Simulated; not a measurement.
Level of theory: DFT PBEsol, scalar-relativistic, plane waves, PAW.

Cutoff 420 eV; k points 15×15×15 on the computed 2-atom cell (Γ-centred); Gaussian smearing, width 0.10 eV; no spin polarisation.

Structure with the computed forces (eV/Å) in the last three columns:

```xyz
2
Lattice="1.6623 0.9598 5.5987 -1.6623 0.9598 5.5987 0.0000 -1.9195 5.5987" Properties=species:S:1:pos:R:3:forces:R:3 pbc="T T T" pressure_GPa=0.42
Tl    0.0000    0.0000    8.4282    0.0000    0.0000   -0.1450
In    0.0000    0.0000   -0.0301    0.0000    0.0000    0.1450
```

Stress tensor (GPa, compression positive):

```
 0.80  0.00  0.00
 0.00  0.80  0.00
 0.00  0.00 -0.36
```

Spin–orbit coupling is left out, which can shift energies with elements as heavy as these.

Timing: the PBEsol single point behind this (2 atoms in its input) took 21 s (wall time) on one thread (processor not recorded). The program was a development build.
